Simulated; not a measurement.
# Ge2Mo (I4/mmm): notebook

The runs below take Ge2Mo through single point, with PBEsol.

Program: an electronic-structure code. These are calculated values, not measurements. Logs are shortened: lines on timing, memory, paths and dates and some standing lists are left out, and cuts for length are marked.

**1. The structure**

It takes space group I4/mmm (No. 139, tetragonal). Conventional cell: a = 3.320 Å, b = 3.320 Å, c = 8.186 Å, α = 90.00°, β = 90.00°, γ = 90.00°. Around Mo (site symmetry 4/mmm) lie 10 Ge at 2.70 to 2.77 Å. Ge (site symmetry 4mm) has 5 Ge at 2.65 to 2.76 Å and 5 Mo at 2.70 to 2.77 Å as nearest neighbours.

The cell comes from a database or a generator and needn't be the stable form of this composition.

**2. Single point, PBEsol, 14.14 Å³/atom (volume scaled by 0.94)**

The input, input.yaml:

```yaml
crystal:
  lattice:
    - [-1.6262074357, 1.6262074357, 4.0096317354]
    - [1.6262074357, -1.6262074357, 4.0096317354]
    - [1.6262074357, 1.6262074357, -4.0096317354]
  atoms:
    - { symbol: Mo, position: [0.0, 0.0, 0.0] }
    - { symbol: Ge, position: [0.33832571, 0.33832571, 0.0] }
    - { symbol: Ge, position: [0.66167429, 0.66167429, 0.0] }
kpoints:
  mp_grid: { grid: [11, 11, 11] }
scf:
  occupations: { method: fermi_dirac, width: 0.05 }
hamiltonian:
  xc: pbesol
  pseudopotentials: { kind: all_electron, lapw: { basis_error: 0.001 } }
output:
  forces: true
  stress: true
  eigenvalues: true
```

Potentials or basis: all-electron LAPW, scalar-relativistic.

Command:

```bash
$ dft run input.yaml --threads 2 --pin off --max-ram 8192MiB --backend cpu --events-out ev --progress --plain --runs-dir out
```

The program printed:

```text
Warning: RAYON_NUM_THREADS=2 ignored (pool sized by the plan → 2); use --threads N
LAPW: plane waves up to 8.480 Å⁻¹, error target 1.0e-3 eV per atom; small_component_spin mean_spin; Ge in spheres of 1.297 Å, 22 of its electrons in bands, Dirac shells []; Mo in spheres of 1.309 Å, 30 of its electrons in bands, Dirac shells [] (how accurate: hamiltonian.pseudopotentials.lapw.basis_error, Limitations)
Engine: dft, x86_64-unknown-linux-gnu
Pseudopotentials: kind: all_electron
Pseudopotential: Mo, LAPW, valence charge 30, lapw/all_electron/scalar/gaussian/Mo, Koelling and Harmon's equation, gaussian nucleus
Pseudopotential: Ge, LAPW, valence charge 22, lapw/all_electron/scalar/gaussian/Ge, Koelling and Harmon's equation, gaussian nucleus
Functional definition: PBEsol
  exchange = pbesol_x
  correlation = pbesol_c
Crystal: 3 atoms, lattice volume = 42.415 Å³
Basis set: ecut = 273.9514324962185 eV, 447 PW (Γ), FFT grids on a1+a3, a2+a3, a3, exchange–correlation at level 2
Bands: 45, of which v1, the nominal top of the filled ones, is band 37 counted from 1 (36 counted from 0)
Symmetry: 16 space group operations
Space group: I4/mmm (ITA 139), of the structure as read, at distance tolerance 3.5e-5 Å
k-points: 126 of 1331
Non-local potential: Mo, projectors of the file, none
Non-local potential: Ge, projectors of the file, none
Initial density: superposition of atomic densities (chi_scale 0.1, normalization cell, long waves kept (reshape's long-wave potential 0.00 eV rms))
Initial wavefunctions: plane waves of lowest kinetic energy (no species holds an atomic orbital)
Functional: x = pbesol(κ = 0.804, μ = 0.12345679012345678), c = pbesol(β = 0.046)
iter 1 solved again at ethr=1.41e-3 eV; its pass at ethr=1.00e-1 eV (dr2=1.04e0 eV) is discarded
SCF iter   1: F=—  HF=-224270.368133 eV  |F-HF|=—  |Δ(HF+E_count)|=         —  Δρ=4.55e-2  dr2=1.04e0  ethr=1.41e-3  ⟨swp⟩=2.0  Hψ=34264  notcnv=0
preconditioner: auto → Kerker (q_TF=auto, 2.993 Å⁻¹)  [metal: Δε(μ)=0.014 eV  Ē_g=24.459 eV  σ=0.050 eV  W_gap=0.07  n_scr=14 (ndim 8)  ℏωp=36.1 eV  f_vac=0.000  D(μ)=0.94/eV (n_scr^D=2)]
SCF iter   2: F=—  HF=-224269.744355 eV  |F-HF|=—  |Δ(HF+E_count)|=   6.24e-1  Δρ=1.80e-2  dr2=2.28e-1  ethr=1.41e-3  ⟨swp⟩=2.1  Hψ=17259  notcnv=0
SCF iter   3: F=—  HF=-224269.666848 eV  |F-HF|=—  |Δ(HF+E_count)|=   7.75e-2  Δρ=1.37e-2  dr2=7.11e-2  ethr=3.08e-4  ⟨swp⟩=2.0  Hψ=17169  notcnv=0
SCF iter   4: F=—  HF=-224269.650172 eV  |F-HF|=—  |Δ(HF+E_count)|=         —  Δρ=4.90e-3  dr2=1.37e-2  ethr=9.60e-5  ⟨swp⟩=2.0  Hψ=16065  notcnv=0
the basis was enlarged: its passes take 246.2 KiB over the memory plan, 2 of 2 planned eigensolver slots
SCF iter   5: F=—  HF=-224269.646340 eV  |F-HF|=—  |Δ(HF+E_count)|=   3.83e-3  Δρ=2.77e-3  dr2=4.35e-3  ethr=1.85e-5  ⟨swp⟩=2.0  Hψ=16276  notcnv=0
SCF iter   6: F=—  HF=-224269.645770 eV  |F-HF|=—  |Δ(HF+E_count)|=   5.70e-4  Δρ=9.94e-4  dr2=7.29e-4  ethr=5.88e-6  ⟨swp⟩=2.0  Hψ=16273  notcnv=0
iter 7 solved again at ethr=4.79e-8 eV; its pass at ethr=9.86e-7 eV (dr2=3.54e-5 eV) is discarded
SCF iter   7: F=—  HF=-224269.645567 eV  |F-HF|=—  |Δ(HF+E_count)|=   2.04e-4  Δρ=2.69e-4  dr2=3.54e-5  ethr=4.79e-8  ⟨swp⟩=2.0  Hψ=27753  notcnv=0
SCF iter   8: F=—  HF=-224269.645564 eV  |F-HF|=—  |Δ(HF+E_count)|=   2.80e-6  Δρ=7.49e-5  dr2=4.45e-6  ethr=4.79e-8  ⟨swp⟩=2.0  Hψ=16265  notcnv=0
SCF iter   9: F=—  HF=-224269.645563 eV  |F-HF|=—  |Δ(HF+E_count)|=   7.65e-7  Δρ=2.15e-5  dr2=3.50e-7  ethr=6.01e-9  ⟨swp⟩=2.0  Hψ=16265  notcnv=0
SCF iter  10: F=-224269.645563 eV  HF=-224269.645563 eV  |F-HF|=5.82e-9  |Δ(HF+E_count)|=   3.18e-8  Δρ=4.80e-6  dr2=1.04e-8  ethr=4.73e-10  ⟨swp⟩=2.0  Hψ=16265  notcnv=0
SCF 1 converged in 10 iterations: F = -224269.645563 eV  dr2 = 1.04e-8
SCF converged after 10 iterations
Free energy (F): -224269.645563 eV
Harris-Foulkes:  -224269.645563 eV  (|F-HF|=5.82e-9)
Internal energy: -224269.640812 eV  (E = F + TS)
E sigma→0 (E₀):  -224269.643188 eV
Entropy (-TS):   -0.004751 eV (-1.584 meV/atom)
Fermi energy:    20.575739 eV
--- Per-component energies (eV) ---
  E_band       = -5776.269757
  E_kinetic    = 230646.754626
  E_xc         = -7574.213898
  E_electrostatic = -447342.181539  (all electrons and nuclei)
  E_smearing   = -0.004751  (= −TS)
  E_closure    = 0.000000  (closes the sum)
  E_atoms      = -224247.390819  (free atoms, spherical and without spin; not in F)
  Σ components = -224269.645563   (vs F -224269.645563, Δ=0.00e0)
  Basis errors (estimates in eV, not in F): energy 2.7e-4 per atom: plane waves 2.3e-4 (1.2e-4 summed), levels above the bands 1.1e-91, relativity 1.3e-8, radial functions 3.7e-5, core shells 5.6e-7; eigenvalues (radial functions only) 3.0e-6; not estimated: angular momenta, meshes, grids; target (lapw.basis_error) 1.0e-3; muffin-tin radii Ge 1.297 Å, Mo 1.309 Å
--- Forces (eV/Å), atoms counted from 1 ---
  atom   1  Mo    -0.00000000     0.00000000     0.00000000
  atom   2  Ge    -0.00000000     0.00000000    -0.25936362
  atom   3  Ge     0.00000000    -0.00000000     0.25936362
  max |Σ_I F_I| component: 5.55e-17 eV/Å
--- Stress (GPa, compression-positive) ---
        9.079771       0.000000      -0.000000
        0.000000       9.079771       0.000000
       -0.000000       0.000000      11.991962
  P = ⅓ Tr σ = 10.0505 GPa (100.505 kbar)
--- Band table (eV; the first three rows and the last of 126) ---
  k-point 0: bands = ["-354.6306", "-354.6306", "-354.6121", "-196.8071", "-196.7870", "-196.7777", "-196.7663", "-196.7663", "-142.7817", "-142.7810", "-90.0962", "-90.0951", "-90.0951", "-90.0929", "-90.0929", "-90.0910", "-40.1104", "-14.2876", "-14.2285", "-14.2285", "-4.1577", "-4.1568", "-4.1360", "-4.1004", "-4.1004", "-4.0591", "-4.0525", "-4.0522", "-4.0522", "-3.9973", "6.5074", "14.2370", "16.0260", "17.6730", "18.0622", "18.0622", "21.0067", "23.6715", "24.3829", "24.3829", "24.4757", "25.5704", "25.8371", "25.8371", "29.9783"]
  k-point 1: bands = ["-354.6306", "-354.6306", "-354.6121", "-196.8071", "-196.7870", "-196.7777", "-196.7663", "-196.7663", "-142.7817", "-142.7811", "-90.0962", "-90.0951", "-90.0949", "-90.0931", "-90.0929", "-90.0910", "-40.1080", "-14.2838", "-14.2458", "-14.2437", "-4.1602", "-4.1510", "-4.1380", "-4.1053", "-4.0995", "-4.0625", "-4.0576", "-4.0529", "-4.0398", "-3.9943", "6.7607", "14.4595", "15.5152", "17.5618", "17.7376", "18.7921", "20.1579", "22.7313", "23.8682", "24.4506", "24.9128", "24.9178", "26.9903", "27.3915", "31.2602"]
  k-point 2: bands = ["-354.6306", "-354.6306", "-354.6121", "-196.8071", "-196.7870", "-196.7777", "-196.7663", "-196.7663", "-142.7816", "-142.7811", "-90.0962", "-90.0952", "-90.0945", "-90.0935", "-90.0929", "-90.0910", "-40.1017", "-14.2901", "-14.2843", "-14.2740", "-4.1808", "-4.1368", "-4.1359", "-4.1141", "-4.0930", "-4.0671", "-4.0667", "-4.0415", "-4.0293", "-3.9843", "7.4916", "14.8500", "14.9466", "16.4923", "17.9542", "18.5773", "19.5161", "22.1390", "23.8677", "24.4639", "24.5696", "24.9847", "28.3958", "29.0524", "30.0037"]
  k-point 125: bands = ["-354.6306", "-354.6306", "-354.6121", "-196.8071", "-196.7870", "-196.7777", "-196.7663", "-196.7663", "-142.7815", "-142.7813", "-90.0954", "-90.0953", "-90.0944", "-90.0931", "-90.0927", "-90.0923", "-40.1088", "-14.3011", "-14.2462", "-14.2268", "-4.2315", "-4.1702", "-4.1589", "-4.1498", "-4.1488", "-4.0417", "-4.0071", "-4.0054", "-3.9997", "-3.9761", "8.4738", "9.9111", "17.2138", "18.5390", "19.7085", "19.8178", "20.0592", "20.2259", "21.5514", "24.6460", "25.3976", "27.9267", "29.1709", "29.4384", "29.7339"]
```

It took 38 s on 2 threads of Intel Xeon Platinum 8375C at 2.90GHz (Ice Lake), shared host; peak memory 0.78 GiB.

Results:

```
Free energy            : -224269.6456 eV
Pressure               : 10.1 GPa
Largest force          : 0.259 eV/Å
Band gap on the k mesh : none (metal or under the smearing width)
```

**3. Single point, PBEsol, 14.44 Å³/atom (volume scaled by 0.96)**

input.yaml, as its differences from that of step 2:

```diff
@@ -2,5 +2,5 @@
   lattice:
-    - [-1.6262074357, 1.6262074357, 4.0096317354]
-    - [1.6262074357, -1.6262074357, 4.0096317354]
-    - [1.6262074357, 1.6262074357, -4.0096317354]
+    - [-1.637659978, 1.637659978, 4.0378695089]
+    - [1.637659978, -1.637659978, 4.0378695089]
+    - [1.637659978, 1.637659978, -4.0378695089]
   atoms:
```

Potentials or basis: all-electron LAPW, scalar-relativistic.

Command:

```bash
$ dft run input.yaml --threads 2 --pin off --max-ram 8192MiB --backend cpu --events-out ev --progress --plain --runs-dir out
```

Wall time 36 s (2 threads of Intel Xeon Platinum 8375C at 2.90GHz (Ice Lake), shared host); peak memory 0.77 GiB.

The run converged. Its results:

* Free energy: -224269.6890 eV
* Pressure: 5.5 GPa
* Largest force: 0.188 eV/Å
* Band gap on the k mesh: none (metal or under the smearing width)

**4. Single point, PBEsol, 14.74 Å³/atom (volume scaled by 0.98)**

input.yaml, as its differences from that of step 3:

```diff
@@ -2,5 +2,5 @@
   lattice:
-    - [-1.637659978, 1.637659978, 4.0378695089]
-    - [1.637659978, -1.637659978, 4.0378695089]
-    - [1.637659978, 1.637659978, -4.0378695089]
+    - [-1.6489545417, 1.6489545417, 4.0657177649]
+    - [1.6489545417, -1.6489545417, 4.0657177649]
+    - [1.6489545417, 1.6489545417, -4.0657177649]
   atoms:
```

Command:

```bash
$ dft run input.yaml --threads 2 --pin off --max-ram 8192MiB --backend cpu --events-out ev --progress --plain --runs-dir out
```

Wall time 36 s (2 threads of Intel Xeon Platinum 8375C at 2.90GHz (Ice Lake), shared host); peak memory 0.77 GiB.

The run converged. Its results:

| Property | Result |
| --- | --- |
| Free energy | -224269.7081 eV |
| Pressure | 1.4 GPa |
| Largest force | 0.123 eV/Å |
| Band gap on the k mesh | none (metal or under the smearing width) |

**5. Single point, PBEsol, 15.04 Å³/atom**

input.yaml, as its differences from that of step 4:

```diff
@@ -2,5 +2,5 @@
   lattice:
-    - [-1.6489545417, 1.6489545417, 4.0657177649]
-    - [1.6489545417, -1.6489545417, 4.0657177649]
-    - [1.6489545417, 1.6489545417, -4.0657177649]
+    - [-1.6600964644, 1.6600964644, 4.0931896642]
+    - [1.6600964644, -1.6600964644, 4.0931896642]
+    - [1.6600964644, 1.6600964644, -4.0931896642]
   atoms:
```

Command:

```bash
$ dft run input.yaml --threads 2 --pin off --max-ram 8192MiB --backend cpu --events-out ev --progress --plain --runs-dir out
```

Run time: 36 s. Hardware: 2 threads of Intel Xeon Platinum 8375C at 2.90GHz (Ice Lake), shared host; peak memory 0.77 GiB.

It converged, with:

```yaml
Free_energy: -224269.7054 eV
Pressure: -2.3 GPa
Largest_force: 0.062 eV/Å
Band_gap_on_the_k_mesh: none (metal or under the smearing width)
```

**6. Single point, PBEsol, 15.34 Å³/atom (volume scaled by 1.02)**

input.yaml, as its differences from that of step 5:

```diff
@@ -2,5 +2,5 @@
   lattice:
-    - [-1.6600964644, 1.6600964644, 4.0931896642]
-    - [1.6600964644, -1.6600964644, 4.0931896642]
-    - [1.6600964644, 1.6600964644, -4.0931896642]
+    - [-1.6710908011, 1.6710908011, 4.1202976705]
+    - [1.6710908011, -1.6710908011, 4.1202976705]
+    - [1.6710908011, 1.6710908011, -4.1202976705]
   atoms:
```

Potentials or basis: all-electron LAPW, scalar-relativistic.

Command:

```bash
$ dft run input.yaml --threads 2 --pin off --max-ram 8192MiB --backend cpu --events-out ev --progress --plain --runs-dir out
```

Wall time 37 s (2 threads of Intel Xeon Platinum 8375C at 2.90GHz (Ice Lake), shared host); peak memory 0.77 GiB.

It converged, with:

| Item | Value |
| --- | --- |
| Free energy | -224269.6834 eV |
| Pressure | -5.5 GPa |
| Largest force | 0.004 eV/Å |
| Band gap on the k mesh | none (metal or under the smearing width) |

**7. Single point, PBEsol, 15.64 Å³/atom (volume scaled by 1.04)**

input.yaml, as its differences from that of step 6:

```diff
@@ -2,5 +2,5 @@
   lattice:
-    - [-1.6710908011, 1.6710908011, 4.1202976705]
-    - [1.6710908011, -1.6710908011, 4.1202976705]
-    - [1.6710908011, 1.6710908011, -4.1202976705]
+    - [-1.6819423442, 1.6819423442, 4.1470535999]
+    - [1.6819423442, -1.6819423442, 4.1470535999]
+    - [1.6819423442, 1.6819423442, -4.1470535999]
   atoms:
```

Command:

```bash
$ dft run input.yaml --threads 2 --pin off --max-ram 8192MiB --backend cpu --events-out ev --progress --plain --runs-dir out
```

Wall time 36 s (2 threads of Intel Xeon Platinum 8375C at 2.90GHz (Ice Lake), shared host); peak memory 0.77 GiB.

Results (log left out):

```
Free energy            : -224269.6441 eV
Pressure               : -8.4 GPa
Largest force          : 0.049 eV/Å
Band gap on the k mesh : none (metal or under the smearing width)
```

**8. Single point, PBEsol, 15.94 Å³/atom (volume scaled by 1.06)**

input.yaml, as its differences from that of step 7:

```diff
@@ -2,5 +2,5 @@
   lattice:
-    - [-1.6819423442, 1.6819423442, 4.1470535999]
-    - [1.6819423442, -1.6819423442, 4.1470535999]
-    - [1.6819423442, 1.6819423442, -4.1470535999]
+    - [-1.6926556416, 1.6926556416, 4.1734686662]
+    - [1.6926556416, -1.6926556416, 4.1734686662]
+    - [1.6926556416, 1.6926556416, -4.1734686662]
   atoms:
```

Command:

```bash
$ dft run input.yaml --threads 2 --pin off --max-ram 8192MiB --backend cpu --events-out ev --progress --plain --runs-dir out
```

It took 38 s on 2 threads of Intel Xeon Platinum 8375C at 2.90GHz (Ice Lake), shared host; peak memory 0.78 GiB.

The run converged. Its results:

```yaml
Free_energy: -224269.5895 eV
Pressure: -10.9 GPa
Largest_force: 0.099 eV/Å
Band_gap_on_the_k_mesh: none (metal or under the smearing width)
```

**9. The reference run**

An earlier run on the cell as given: functional PBEsol; potentials or basis all-electron LAPW, scalar-relativistic; cutoff 260 eV (chosen from the basis error); basis error allowed 0.001 eV/atom; k mesh 11 × 11 × 11; occupations fermi-dirac, width 0.05 eV; no spin polarisation.

- Pressure: -2.3 GPa
- Largest force: 0.062 eV/Å
- Band gap on the k mesh: none (metal or under the smearing width)
